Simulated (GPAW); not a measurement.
Input of a GPAW 26.7.0 run:

The input run.py:

```python
import numpy as np
from ase.dft.bandgap import bandgap
from ase.io import read, write
from gpaw import GPAW, PW
from gpaw.response.df import DielectricFunction

atoms = read('GaP.cif')

calc = GPAW(mode=PW(450),
            xc='LDA',
            kpts={'size': (7, 6, 4), 'gamma': True},
            occupations={'name': 'fermi-dirac', 'width': 0.001},
            nbands=18,
            convergence={'density': 1e-06},
            maxiter=150,
            txt='gpaw.txt')
atoms.calc = calc
energy = atoms.get_potential_energy()
calc.write('gs.gpw')
write('result.traj', atoms)
print(f'Energy: {energy:.6f} eV')
print('Fermi level:', round(calc.get_fermi_level(), 4), 'eV')
print(f'Gap: {bandgap(calc)[0]:.4f} eV, direct: {bandgap(calc, direct=True)[0]:.4f} eV')

for size in [(8, 8, 4), (11, 11, 6)]:
    name = 'x'.join(str(n) for n in size)
    dense = calc.fixed_density(kpts={'size': size, 'gamma': True},
                               nbands=46, convergence={'bands': 40},
                               update_fermi_level=True, txt=f'dense-{name}.txt')
    dense.write(f'{name}.gpw', mode='all')
    df = DielectricFunction(f'{name}.gpw', frequencies=np.array([0.0]), hilbert=False, eta=0.001,
                            ecut=80, nbands=40, intraband=False, txt=f'df-{name}.txt')
    for xc in ['RPA', 'ALDA_X', 'ALDA']:
        for direction in ['x', 'y', 'z', [0, 1, 1], [1, 0, 1], [1, 1, 0]]:
            e0, e = df.get_macroscopic_dielectric_constant(xc=xc, direction=direction)
            print(f'{name} {xc} {direction}: {e0:.4f} without, {e:.4f} with local fields')
```

Contents of GaP.cif:

```cif
data_GaP
_cell_length_a 3.84469628
_cell_length_b 3.85986319
_cell_length_c 6.26708462
_cell_angle_alpha 88.06025733
_cell_angle_beta 89.13479366
_cell_angle_gamma 60.55602493
_space_group_name_H-M_alt 'P1'
_space_group_name_Hall 'P 1'
_space_group_IT_number 1
loop_
_space_group_symop_operation_xyz
'x,y,z'
loop_
_atom_site_label
_atom_site_type_symbol
_atom_site_symmetry_multiplicity
_atom_site_Wyckoff_symbol
_atom_site_fract_x
_atom_site_fract_y
_atom_site_fract_z
_atom_site_occupancy
Ga1 Ga 1 a 0.3333333333 0.3333333333 0.0000544900 1
Ga2 Ga 1 a 0.6666666667 0.6666666667 0.5000544900 1
P1 P 1 a 0.3333333333 0.3333333333 0.3739455100 1
P2 P 1 a 0.6666666667 0.6666666667 0.8739455100 1
```

Potentials or basis: the program's PAW data sets (release 1.2.1) made for this functional, pw.

Launch:

```bash
$ OMP_NUM_THREADS=1 python run.py
```

Predict the electronic dielectric tensor (diagonal).

9.77, 9.88, 9.85.

Estimate the band gap on the k mesh.

1.05 eV, direct.

Electronic dielectric tensor:
```
 9.77 -0.04  0.07
-0.04  9.88  0.14
 0.07  0.14  9.85
```

Caveat: the long-wavelength limit can be off by a per cent or two; an odd mesh through Γ misses points on the zone boundary, where band edges often lie.

Cost: the GPAW run behind this (4 atoms in its input) needed 15 min of wall time on one thread of Arm Neoverse V1. The host was shared, so the time is rough.
